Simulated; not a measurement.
Runs of the program on BN. It takes space group Pnma (No. 62, orthorhombic). The conventional cell has a = 4.880 Å, b = 2.591 Å, c = 4.292 Å, α = 90.00°, β = 90.00°, γ = 90.00°. Around N (site symmetry m) lie 4 B at 1.51 to 1.65 Å. Around B (site symmetry m) lie 4 N at 1.51 to 1.65 Å. Measurements of this composition are mostly on another form, of space group No. 194.

| level | cutoff (eV) | gap on the mesh (eV) | pressure (GPa) | largest force (eV/Å) |
| --- | --- | --- | --- | --- |
| LDA | 440 | 5.52 | (b) | 0.12 |
| PBE | 438 | 5.67 | (c) | 0.06 |
| PBEsol | 438 | 5.53 | (a) | 0.06 |
| r2SCAN | 438 | 6.18 | -4.7 | 0.08 |

Alike in all rows: task band structure; potentials or basis all-electron LAPW, scalar-relativistic; no spin polarisation; cell as given; k mesh 6 × 10 × 6; smearing fermi-dirac 0.05 eV; basis error allowed 0.002 eV/atom.

Problem. Fill in the values left out.

Solution. (a) -4.8; (b) -11.5; (c) -0.1.

A k mesh can miss the band edges.

Timing: 4 timed runs behind this (inputs of 8 atoms) needed 91 s to 1.7 min of wall time each, on 4 threads of Intel Xeon at 2.5 GHz (Skylake/Cascade Lake). The hosts were shared, so the times are rough. The program was a development build.
